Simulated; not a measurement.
HgTe:

```xyz
6
Lattice="4.6554 0.0000 0.0000 -2.3277 4.0317 0.0000 0.0000 0.0000 10.4232" Properties=species:S:1:pos:R:3 pbc="T T T"
Hg    3.1837    0.0000    3.4744
Hg   -1.5918    2.7571    6.9488
Hg    0.7359    1.2746    0.0000
Te    2.3949    0.0000    8.6860
Te   -1.1974    2.0740    1.7372
Te    1.1303    1.9577    5.2116
```

Measurements of this composition are mostly on another form, of space group No. 216.

Base run:

| Item | Value |
| --- | --- |
| Program | unnamed code |
| Functional | PBEsol |
| Potentials or basis | all-electron LAPW, scalar-relativistic |
| Cutoff | 278 eV |
| Density cutoff | 1110 eV |
| Basis error allowed | 0.001 eV/atom |
| k mesh | 7 × 7 × 3 |
| Occupations | fermi-dirac, width 0.05 eV |
| Spin | no spin polarisation |

Its results: band gap on the k mesh 0.64 eV, indirect (least direct gap 0.79 eV); pressure -1.7 GPa; largest force 0.031 eV/Å.

Question: The run is repeated on the same cell with these changes: functional from PBEsol to LDA; basis error allowed from 0.001 eV/atom to 0.002 eV/atom. What comes out?

Answer: Band gap on the k mesh 0.60 eV, indirect (least direct gap 0.75 eV); pressure -3.2 GPa; largest force 0.120 eV/Å.

Caveats: spin-orbit coupling is left out, which moves the levels of the heavy elements; an odd mesh through Γ misses points on the zone boundary, where band edges often lie (some runs).

Not every run made on this cell is shown here.

Wall-clock times with 6 atoms in the input: PBEsol single point, 32 s on 4 threads of Intel Xeon 6975P-C (Granite Rapids); LDA band structure, 4.1 min on 4 threads of AMD EPYC 7571. Launch command: `dft run input.yaml --threads 4 --pin off --max-ram 12288MiB --backend cpu --events-out ev --progress --plain --runs-dir out`. The times give a sense of scale, and aren't a controlled comparison. The hosts were shared, and the program was a development build.
